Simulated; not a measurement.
# Tl: one cell under several functionals

Aim: hold the geometry of Tl and change the functional (LDA, PBEsol, r²SCAN), with LAPW and PAW, to see how pressure and electronic structure move. Some runs scale the volume too.

Computed with an electronic-structure code (DFT, scalar-relativistic, functionals as named in each step, unless a step's input says otherwise).

## (1) The system as given

The structure is cubic, space group Im-3m (No. 229). The conventional cell has a = 3.882 Å, b = 3.882 Å, c = 3.882 Å, α = 90.00°, β = 90.00°, γ = 90.00°. Tl (site symmetry m-3m) has 8 Tl at 3.36 Å as nearest neighbours.

As a file:

```xyz
1
Lattice="-1.9410 1.9410 1.9410 1.9410 -1.9410 1.9410 1.9410 1.9410 -1.9410" Properties=species:S:1:pos:R:3 pbc="T T T"
Tl    0.0000    0.0000    0.0000
```

## (2) LDA, LAPW

input.yaml

```yaml
crystal:
  lattice:
    - [-1.941, 1.941, 1.941]
    - [1.941, -1.941, 1.941]
    - [1.941, 1.941, -1.941]
  atoms:
    - { symbol: Tl, position: [0.0, 0.0, 0.0] }
kpoints:
  mp_grid: { grid: [13, 13, 13] }
  band_path:
    path:
      - [0.0, 0.0, 0.0]
      - [0.5, -0.5, 0.5]
      - [0.0, 0.0, 0.5]
      - [0.0, 0.0, 0.0]
      - [0.25, 0.25, 0.25]
      - [0.5, -0.5, 0.5]
      - [0.25, 0.25, 0.25]
      - [0.0, 0.0, 0.5]
    npoints: 5
scf:
  occupations: { method: fermi_dirac, width: 0.05 }
hamiltonian:
  xc: lda
  pseudopotentials: { kind: all_electron, lapw: { basis_error: 0.00025 } }
output:
  forces: true
  stress: true
  eigenvalues: true
```

On the command line:

```sh
> dft run input.yaml --threads 1 --pin off --max-ram 2048MiB --backend cpu --events-out ev --progress --plain --runs-dir out
```

Log, shortened:

```text
LAPW: plane waves up to 7.252 Å⁻¹, error target 2.5e-4 eV per atom; small_component_spin mean_spin; Tl in spheres of 1.681 Å, 35 of its electrons in bands, Dirac shells []
[...]
Pseudopotentials: kind: all_electron
Pseudopotential: Tl, LAPW, valence charge 35, Koelling and Harmon's equation, gaussian nucleus
Functional definition: SPW92
[...]
Crystal: 1 atoms, lattice volume = 29.251 Å³
Basis set: ecut = 200.35908914585488 eV, 201 PW (Γ), exchange–correlation at level 2
Bands: 22, of which v1, the nominal top of the filled ones, is band 18 counted from 1 (17 counted from 0)
Symmetry: 48 space group operations
Space group: Im-3m (ITA 229), of the structure as read, at distance tolerance 3.1e-5 Å
k-points: 84 of 2197
[...]
SCF iter   1: F=—  HF=-550478.895870 eV  |F-HF|=—  |Δ(HF+E_count)|=         —  Δρ=4.09e-3  dr2=3.77e-3  ethr=1.06e-5  ⟨swp⟩=3.8  Hψ=12452  notcnv=0
[...]
SCF iter   7: F=-550478.864342 eV  HF=-550478.864342 eV  |F-HF|=3.25e-8  |Δ(HF+E_count)|=   2.83e-7  Δρ=1.89e-5  dr2=7.91e-8  ethr=4.97e-9  ⟨swp⟩=2.0  Hψ=5422  notcnv=0
[...]
NSCF: frozen V_eff on 36 k-points
SCF converged after 7 iterations
Free energy (F): -550478.864342 eV
[...]
E sigma→0 (E₀):  -550478.861504 eV
Entropy (-TS):   -0.005676 eV (-5.676 meV/atom)
Fermi energy:    14.760384 eV
[...]
--- Forces (eV/Å), atoms counted from 1 ---
  atom   1  Tl    -0.00000000    -0.00000000    -0.00000000
[...]
--- Stress (GPa, compression-positive) ---
       -2.469767      -0.000000      -0.000000
       -0.000000      -2.469767      -0.000000
       -0.000000      -0.000000      -2.469767
  P = ⅓ Tr σ = -2.4698 GPa (-24.698 kbar)
--- Band table (eV; the first three rows and the last of 84) ---
  k-point 0: bands = ["-111.9108", "-95.3089", "-95.3087", "-95.3087", "-95.3087", "-95.3086", "-95.3086", "-95.3086", "-56.9969", "-56.9969", "-56.9969", "3.2504", "3.2504", "3.2504", "3.6671", "3.6671", "4.8773", "25.3105", "25.3105", "25.3105", "27.1216", "27.1216"]
[...]
```

Run time: 13 s. Hardware: 1 thread, shared host.

Read from it: pressure -2.47 GPa; no gap.

## (3) LDA, PAW

Edit input.yaml of step 2 so:

```diff
@@ -24,3 +24,3 @@
   xc: lda
-  pseudopotentials: { kind: all_electron, lapw: { basis_error: 0.00025 } }
+  pseudopotentials: { kind: paw }
 output:
@@ -29 +29,2 @@
   eigenvalues: true
+  efg: { contact_densities: true }
```

On the command line:

```sh
> dft run input.yaml --threads 1 --pin off --max-ram 2048MiB --backend cpu --events-out ev --progress --plain --runs-dir out
```

Log, shortened:

```text
Tl: output.efg is read without spin–orbit coupling, which moves field gradients at and beside such atoms by some per cent and up to a factor of two; PAW files take it under magnetization.noncollinear and magnetization.spin_orbit
[...]
Pseudopotentials: kind: paw
Pseudopotential: Tl, paw, valence charge 13, recommended cutoff 420 eV (normal)
[... 1 set-up line as earlier in the session ...]
[...]
Crystal: 1 atoms, lattice volume = 29.251 Å³
Basis set: ecut = 420 eV, 603 PW (Γ)
Bands: 11, of which v1, the nominal top of the filled ones, is band 7 counted from 1 (6 counted from 0)
[... 2 set-up lines as earlier in the session ...]
k-points: 84 of 2197
[...]
SCF iter   1: F=—  HF=-11146.574133 eV  |F-HF|=—  |Δ(HF+E_count)|=         —  Δρ=4.93e-3  dr2=5.68e-3  ethr=1.77e-3  ⟨swp⟩=5.8  Hψ=5969  notcnv=0
[...]
NSCF: frozen V_eff on 36 k-points
SCF converged after 6 iterations
Free energy (F): -11146.571172 eV
[...]
E sigma→0 (E₀):  -11146.568332 eV
Entropy (-TS):   -0.005679 eV (-5.679 meV/atom)
Fermi energy:    9.653511 eV
[...]
--- Forces (eV/Å), atoms counted from 1 ---
  atom   1  Tl    -0.00000000     0.00000000     0.00000000
[...]
--- Stress (GPa, compression-positive) ---
       -2.476550      -0.000000       0.000000
        0.000000      -2.476550      -0.000000
       -0.000000       0.000000      -2.476550
  P = ⅓ Tr σ = -2.4766 GPa (-24.766 kbar)
--- PAW observables at the nuclei: V_zz in 10²¹ V/m², potentials from the cell's mean, atoms counted from 1 ---
  atom   1  Tl V_zz =    +0.000000   η = 0.0000   by run symmetry: forbidden
            electrostatic potential = -17135.103890 V   contact ρ = 15225308.728630 e/Å³
--- Band table (eV; the first three rows and the last of 84) ---
  k-point 0: bands = ["-1.8575", "-1.8575", "-1.8575", "-1.4410", "-1.4410", "-0.2307", "20.2040", "20.2040", "20.2040", "22.0164", "22.0164"]
[...]
```

Wall time 3.8 s (1 thread, shared host).

This run gives: pressure -2.48 GPa; no gap.

## (4) LDA, LAPW, volume × 0.96

input.yaml

```yaml
crystal:
  lattice:
    - [-1.9147670545, 1.9147670545, 1.9147670545]
    - [1.9147670545, -1.9147670545, 1.9147670545]
    - [1.9147670545, 1.9147670545, -1.9147670545]
  atoms:
    - { symbol: Tl, position: [0.0, 0.0, 0.0] }
kpoints:
  mp_grid: { grid: [13, 13, 13] }
scf:
  occupations: { method: fermi_dirac, width: 0.05 }
hamiltonian:
  xc: lda
  pseudopotentials: { kind: all_electron, lapw: { basis_error: 0.00025 } }
output:
  forces: true
  stress: true
  eigenvalues: true
```

On the command line:

```sh
> dft run input.yaml --threads 1 --pin off --max-ram 2048MiB --backend cpu --events-out ev --progress --plain --runs-dir out
```

Log, shortened:

```text
LAPW: plane waves up to 7.371 Å⁻¹, error target 2.5e-4 eV per atom; small_component_spin mean_spin; Tl in spheres of 1.658 Å, 35 of its electrons in bands, Dirac shells []
[...]
[... 3 set-up lines as earlier in the session ...]
[...]
Crystal: 1 atoms, lattice volume = 28.081 Å³
Basis set: ecut = 207.0133302583651 eV, 201 PW (Γ), exchange–correlation at level 2
Bands: 22, of which v1, the nominal top of the filled ones, is band 18 counted from 1 (17 counted from 0)
[... 1 set-up line as earlier in the session ...]
Space group: Im-3m (ITA 229), of the structure as read, at distance tolerance 3.0e-5 Å
k-points: 84 of 2197
[...]
SCF iter   1: F=—  HF=-550478.912158 eV  |F-HF|=—  |Δ(HF+E_count)|=         —  Δρ=4.38e-3  dr2=4.00e-3  ethr=1.13e-5  ⟨swp⟩=3.8  Hψ=12445  notcnv=0
[...]
SCF iter   7: F=-550478.877811 eV  HF=-550478.877811 eV  |F-HF|=2.88e-8  |Δ(HF+E_count)|=   2.48e-7  Δρ=1.95e-5  dr2=8.13e-8  ethr=5.09e-9  ⟨swp⟩=2.0  Hψ=5421  notcnv=0
[...]
SCF converged after 7 iterations
Free energy (F): -550478.877811 eV
[...]
E sigma→0 (E₀):  -550478.875162 eV
Entropy (-TS):   -0.005297 eV (-5.297 meV/atom)
Fermi energy:    15.554495 eV
[...]
--- Forces (eV/Å), atoms counted from 1 ---
  atom   1  Tl    -0.00000000     0.00000000     0.00000000
[...]
--- Stress (GPa, compression-positive) ---
       -1.155908      -0.000000       0.000000
       -0.000000      -1.155908      -0.000000
        0.000000      -0.000000      -1.155908
  P = ⅓ Tr σ = -1.1559 GPa (-11.559 kbar)
--- Band table (eV; the first three rows and the last of 84) ---
  k-point 0: bands = ["-111.1432", "-94.5393", "-94.5391", "-94.5391", "-94.5391", "-94.5390", "-94.5390", "-94.5390", "-56.2292", "-56.2292", "-56.2292", "3.9842", "3.9842", "3.9842", "4.4433", "4.4433", "5.3953", "26.5455", "26.5455", "26.5455", "28.0129", "28.0129"]
[...]
```

Run time: 11 s. Hardware: 1 thread, shared host.

Read from it: pressure -1.16 GPa; no gap.

## (5) LDA, PAW, volume × 0.96

Edit input.yaml of step 4 so:

```diff
@@ -13,3 +13,3 @@
   xc: lda
-  pseudopotentials: { kind: all_electron, lapw: { basis_error: 0.00025 } }
+  pseudopotentials: { kind: paw }
 output:
@@ -18 +18,2 @@
   eigenvalues: true
+  efg: { contact_densities: true }
```

On the command line:

```sh
> dft run input.yaml --threads 1 --pin off --max-ram 2048MiB --backend cpu --events-out ev --progress --plain --runs-dir out
```

Log, shortened:

```text
Tl: output.efg is read without spin–orbit coupling, which moves field gradients at and beside such atoms by some per cent and up to a factor of two; PAW files take it under magnetization.noncollinear and magnetization.spin_orbit
[...]
[... 3 set-up lines as earlier in the session ...]
[...]
Crystal: 1 atoms, lattice volume = 28.081 Å³
Basis set: ecut = 420 eV, 555 PW (Γ)
Bands: 11, of which v1, the nominal top of the filled ones, is band 7 counted from 1 (6 counted from 0)
[... 2 set-up lines as earlier in the session ...]
k-points: 84 of 2197
[...]
SCF iter   1: F=—  HF=-11146.587655 eV  |F-HF|=—  |Δ(HF+E_count)|=         —  Δρ=4.98e-3  dr2=5.62e-3  ethr=1.77e-3  ⟨swp⟩=5.8  Hψ=5976  notcnv=0
[...]
SCF converged after 6 iterations
Free energy (F): -11146.584686 eV
[...]
E sigma→0 (E₀):  -11146.582036 eV
Entropy (-TS):   -0.005301 eV (-5.301 meV/atom)
Fermi energy:    10.234560 eV
[...]
--- Forces (eV/Å), atoms counted from 1 ---
  atom   1  Tl    -0.00000000     0.00000000    -0.00000000
[...]
--- Stress (GPa, compression-positive) ---
       -1.163699       0.000000      -0.000000
       -0.000000      -1.163699      -0.000000
       -0.000000       0.000000      -1.163699
  P = ⅓ Tr σ = -1.1637 GPa (-11.637 kbar)
--- PAW observables at the nuclei: V_zz in 10²¹ V/m², potentials from the cell's mean, atoms counted from 1 ---
  atom   1  Tl V_zz =    +0.000000   η = 0.0000   by run symmetry: forbidden
            electrostatic potential = -17135.882633 V   contact ρ = 15225304.542378 e/Å³
--- Band table (eV; the first three rows and the last of 84) ---
  k-point 0: bands = ["-1.3364", "-1.3364", "-1.3364", "-0.8776", "-0.8776", "0.0743", "21.2260", "21.2260", "21.2260", "22.6947", "22.6947"]
[...]
```

Wall time 2.8 s (1 thread, shared host).

In short: pressure -1.16 GPa; no gap.

## (6) PBEsol, LAPW

input.yaml

```yaml
crystal:
  lattice:
    - [-1.941, 1.941, 1.941]
    - [1.941, -1.941, 1.941]
    - [1.941, 1.941, -1.941]
  atoms:
    - { symbol: Tl, position: [0.0, 0.0, 0.0] }
kpoints:
  mp_grid: { grid: [13, 13, 13] }
  band_path:
    path:
      - [0.0, 0.0, 0.0]
      - [0.5, -0.5, 0.5]
      - [0.0, 0.0, 0.5]
      - [0.0, 0.0, 0.0]
      - [0.25, 0.25, 0.25]
      - [0.5, -0.5, 0.5]
      - [0.25, 0.25, 0.25]
      - [0.0, 0.0, 0.5]
    npoints: 5
scf:
  occupations: { method: fermi_dirac, width: 0.05 }
hamiltonian:
  xc: pbesol
  pseudopotentials: { kind: all_electron, lapw: { basis_error: 0.00025 } }
output:
  forces: true
  stress: true
  eigenvalues: true
```

On the command line:

```sh
> dft run input.yaml --threads 1 --pin off --max-ram 2048MiB --backend cpu --events-out ev --progress --plain --runs-dir out
```

Log, shortened:

```text
LAPW: plane waves up to 7.251 Å⁻¹, error target 2.5e-4 eV per atom; small_component_spin mean_spin; Tl in spheres of 1.681 Å, 35 of its electrons in bands, Dirac shells []
[...]
[... 2 set-up lines as earlier in the session ...]
Functional definition: PBEsol
[...]
Crystal: 1 atoms, lattice volume = 29.251 Å³
Basis set: ecut = 200.29174001901438 eV, 201 PW (Γ), exchange–correlation at level 2
Bands: 22, of which v1, the nominal top of the filled ones, is band 18 counted from 1 (17 counted from 0)
[... 2 set-up lines as earlier in the session ...]
k-points: 84 of 2197
[...]
SCF iter   1: F=—  HF=-550627.806175 eV  |F-HF|=—  |Δ(HF+E_count)|=         —  Δρ=4.64e-3  dr2=5.07e-3  ethr=1.44e-5  ⟨swp⟩=3.7  Hψ=12378  notcnv=0
[...]
SCF iter   7: F=-550627.775426 eV  HF=-550627.775426 eV  |F-HF|=8.00e-8  |Δ(HF+E_count)|=   7.23e-7  Δρ=2.16e-5  dr2=9.41e-8  ethr=6.18e-9  ⟨swp⟩=2.0  Hψ=5421  notcnv=0
[...]
NSCF: frozen V_eff on 36 k-points
SCF converged after 7 iterations
Free energy (F): -550627.775426 eV
[...]
E sigma→0 (E₀):  -550627.772626 eV
Entropy (-TS):   -0.005600 eV (-5.600 meV/atom)
Fermi energy:    14.971574 eV
[...]
--- Forces (eV/Å), atoms counted from 1 ---
  atom   1  Tl    -0.00000000     0.00000000     0.00000000
[...]
--- Stress (GPa, compression-positive) ---
       -0.769842      -0.000000       0.000000
       -0.000000      -0.769842      -0.000000
        0.000000      -0.000000      -0.769842
  P = ⅓ Tr σ = -0.7698 GPa (-7.698 kbar)
--- Band table (eV; the first three rows and the last of 84) ---
  k-point 0: bands = ["-111.6266", "-94.9535", "-94.9533", "-94.9533", "-94.9533", "-94.9532", "-94.9532", "-94.9532", "-56.8008", "-56.8008", "-56.8008", "3.4290", "3.4290", "3.4290", "3.8422", "3.8422", "5.1089", "25.6191", "25.6191", "25.6191", "27.2515", "27.2515"]
[...]
```

Run time: 13 s. Hardware: 1 thread, shared host.

Result: pressure -0.77 GPa; no gap.

## (7) PBEsol, PAW

Edit input.yaml of step 6 so:

```diff
@@ -24,3 +24,3 @@
   xc: pbesol
-  pseudopotentials: { kind: all_electron, lapw: { basis_error: 0.00025 } }
+  pseudopotentials: { kind: paw }
 output:
@@ -29 +29,6 @@
   eigenvalues: true
+  efg: { contact_densities: true }
+  write_density: true
+  write_potential: true
+  elf: true
+  volumetric_format: npy
```

On the command line:

```sh
> dft run input.yaml --threads 1 --pin off --max-ram 2048MiB --backend cpu --events-out ev --progress --plain --runs-dir out
```

Log, shortened:

```text
Tl: output.efg is read without spin–orbit coupling, which moves field gradients at and beside such atoms by some per cent and up to a factor of two; PAW files take it under magnetization.noncollinear and magnetization.spin_orbit
[...]
[... 3 set-up lines as earlier in the session ...]
[...]
Crystal: 1 atoms, lattice volume = 29.251 Å³
Basis set: ecut = 420 eV, 603 PW (Γ), exchange–correlation on 48×48×48 points (8 copies of the dense FFT grid, shifted against one another)
Bands: 11, of which v1, the nominal top of the filled ones, is band 7 counted from 1 (6 counted from 0)
[... 2 set-up lines as earlier in the session ...]
k-points: 84 of 2197
[...]
NSCF: frozen V_eff on 36 k-points
SCF converged after 6 iterations
Free energy (F): -11295.670042 eV
[...]
E sigma→0 (E₀):  -11295.667241 eV
Entropy (-TS):   -0.005602 eV (-5.602 meV/atom)
Fermi energy:    9.863291 eV
[...]
--- Forces (eV/Å), atoms counted from 1 ---
  atom   1  Tl     0.00000000    -0.00000000     0.00000000
[...]
--- Stress (GPa, compression-positive) ---
       -0.776024       0.000000      -0.000000
       -0.000000      -0.776024       0.000000
       -0.000000      -0.000000      -0.776024
  P = ⅓ Tr σ = -0.7760 GPa (-7.760 kbar)
--- PAW observables at the nuclei: V_zz in 10²¹ V/m², potentials from the cell's mean, atoms counted from 1 ---
  atom   1  Tl V_zz =    -0.000000   η = 0.0000   by run symmetry: forbidden
            electrostatic potential = -17135.213762 V   contact ρ = 15264584.966305 e/Å³
--- Band table (eV; the first three rows and the last of 84) ---
  k-point 0: bands = ["-1.6818", "-1.6818", "-1.6818", "-1.2688", "-1.2688", "0.0002", "20.5105", "20.5105", "20.5105", "22.1443", "22.1443"]
[...]
```

It took 3.7 s on 1 thread, shared host.

In short: pressure -0.78 GPa; no gap.

## (8) r²SCAN, LAPW

Edit input.yaml of step 7 so:

```diff
@@ -23,4 +23,4 @@
 hamiltonian:
-  xc: pbesol
-  pseudopotentials: { kind: paw }
+  xc: r2scan
+  pseudopotentials: { kind: all_electron, lapw: { basis_error: 0.00025 } }
 output:
@@ -29,6 +29 @@
   eigenvalues: true
-  efg: { contact_densities: true }
-  write_density: true
-  write_potential: true
-  elf: true
-  volumetric_format: npy
```

On the command line:

```sh
> dft run input.yaml --threads 1 --pin off --max-ram 2048MiB --backend cpu --events-out ev --progress --plain --runs-dir out
```

Log, shortened:

```text
LAPW: plane waves up to 7.250 Å⁻¹, error target 2.5e-4 eV per atom; small_component_spin mean_spin; Tl in spheres of 1.681 Å, 35 of its electrons in bands, Dirac shells []
[...]
[... 2 set-up lines as earlier in the session ...]
Functional definition: r2SCAN
[...]
Crystal: 1 atoms, lattice volume = 29.251 Å³
Basis set: ecut = 200.2676087690089 eV, 201 PW (Γ), exchange–correlation at level 3
Bands: 22, of which v1, the nominal top of the filled ones, is band 18 counted from 1 (17 counted from 0)
[... 2 set-up lines as earlier in the session ...]
k-points: 84 of 2197
[...]
SCF iter   1: F=—  HF=-550841.468455 eV  |F-HF|=—  |Δ(HF+E_count)|=         —  Δρ=2.97e-3  dr2=1.89e-3  dr2_τ=5.99e-1  ethr=5.33e-6  ⟨swp⟩=4.0  Hψ=12688  notcnv=0
[...]
the basis was enlarged: its passes take 672.0 KiB over the memory plan, 1 of 1 planned eigensolver slots
[...]
SCF iter   8: F=-550841.462319 eV  HF=-550841.462319 eV  |F-HF|=1.35e-8  |Δ(HF+E_count)|=   3.32e-7  Δρ=5.73e-6  dr2=9.16e-9  dr2_τ=8.71e-8  ethr=4.82e-10  ⟨swp⟩=3.0  Hψ=5551  notcnv=0
[...]
NSCF: frozen V_eff on 36 k-points
SCF converged after 8 iterations
Free energy (F): -550841.462319 eV
[...]
E sigma→0 (E₀):  -550841.459545 eV
Entropy (-TS):   -0.005547 eV (-5.547 meV/atom)
Fermi energy:    15.168290 eV
[...]
--- Forces (eV/Å), atoms counted from 1 ---
  atom   1  Tl    -0.00000000     0.00000000     0.00000000
[...]
--- Stress (GPa, compression-positive) ---
        0.978801      -0.000000      -0.000000
       -0.000000       0.978801       0.000000
       -0.000000       0.000000       0.978801
  P = ⅓ Tr σ = 0.9788 GPa (9.788 kbar)
--- Band table (eV; the first three rows and the last of 84) ---
[... band rows left out ...]
[...]
```

It took 16 s on 1 thread, shared host.

Read from it: pressure 0.98 GPa; no gap.

## (9) r²SCAN, PAW

Edit input.yaml of step 8 so:

```diff
@@ -24,3 +24,3 @@
   xc: r2scan
-  pseudopotentials: { kind: all_electron, lapw: { basis_error: 0.00025 } }
+  pseudopotentials: { kind: paw }
 output:
@@ -29 +29,2 @@
   eigenvalues: true
+  efg: { contact_densities: true }
```

On the command line:

```sh
> dft run input.yaml --threads 1 --pin off --max-ram 2048MiB --backend cpu --events-out ev --progress --plain --runs-dir out
```

Log, shortened:

```text
Tl: output.efg is read without spin–orbit coupling, which moves field gradients at and beside such atoms by some per cent and up to a factor of two; PAW files take it under magnetization.noncollinear and magnetization.spin_orbit
[...]
[... 1 set-up line as earlier in the session ...]
Pseudopotential: Tl, paw, valence charge 13, recommended cutoff 500 eV (meta_gga)
[... 1 set-up line as earlier in the session ...]
[...]
Crystal: 1 atoms, lattice volume = 29.251 Å³
Basis set: ecut = 500 eV, 767 PW (Γ), exchange–correlation on 100×100×100 points (64 copies of the dense FFT grid, shifted against one another)
Bands: 11, of which v1, the nominal top of the filled ones, is band 7 counted from 1 (6 counted from 0)
[... 2 set-up lines as earlier in the session ...]
k-points: 84 of 2197
[...]
NSCF: frozen V_eff on 36 k-points
SCF converged after 6 iterations
Free energy (F): -11458.579050 eV
[...]
E sigma→0 (E₀):  -11458.576277 eV
Entropy (-TS):   -0.005547 eV (-5.547 meV/atom)
Fermi energy:    10.051595 eV
[...]
--- Forces (eV/Å), atoms counted from 1 ---
  atom   1  Tl    -0.00000000     0.00000000     0.00000000
[...]
--- Stress (GPa, compression-positive) ---
        0.967990       0.000000       0.000000
       -0.000000       0.967990      -0.000000
       -0.000000       0.000000       0.967990
  P = ⅓ Tr σ = 0.9680 GPa (9.680 kbar)
--- PAW observables at the nuclei: V_zz in 10²¹ V/m², potentials from the cell's mean, atoms counted from 1 ---
  atom   1  Tl V_zz =    -0.000000   η = 0.0000   by run symmetry: forbidden
            electrostatic potential = -17136.107421 V   contact ρ = 15277201.862392 e/Å³
--- Band table (eV; the first three rows and the last of 84) ---
  k-point 0: bands = ["-2.1983", "-2.1983", "-2.1983", "-1.7751", "-1.7751", "-0.2344", "20.9541", "20.9541", "20.9541", "22.9715", "22.9715"]
[...]
```

It took 7.4 s on 1 thread, shared host.

Result: pressure 0.97 GPa; no gap.

## (10) Comparison

```
                     run  pressure (GPa)  SCF cycles, all passes
               LDA, LAPW           -2.47                       7
                LDA, PAW           -2.48                       6
LDA, LAPW, volume × 0.96           -1.16                       7
 LDA, PAW, volume × 0.96           -1.16                       6
            PBEsol, LAPW           -0.77                       7
             PBEsol, PAW           -0.78                       6
            r²SCAN, LAPW            0.98                       8
             r²SCAN, PAW            0.97                       6
```

## (11) Summary of results

| quantity | value |
| --- | --- |
| pressure, LDA (LAPW) | -2.47 GPa |
| pressure, PBEsol (LAPW) | -0.77 GPa |
| pressure, r²SCAN (LAPW) | 0.98 GPa |
| pressure, LDA, LAPW, volume × 0.96 | -1.16 GPa |

In words: At the same cell the pressure rises in the order LDA (-2.5 GPa) < PBEsol (-0.8 GPa) < r²SCAN (1.0 GPa) (LAPW): the lower it is, the smaller the cell that the functional wants. Over the pairs set side by side here (LDA, LDA, PBEsol, r²SCAN), PAW stays within 0.01 GPa of LAPW. Spin-orbit coupling is left out, though the cell holds Tl; in elements this heavy it can shift bands and gaps by tenths of an eV.
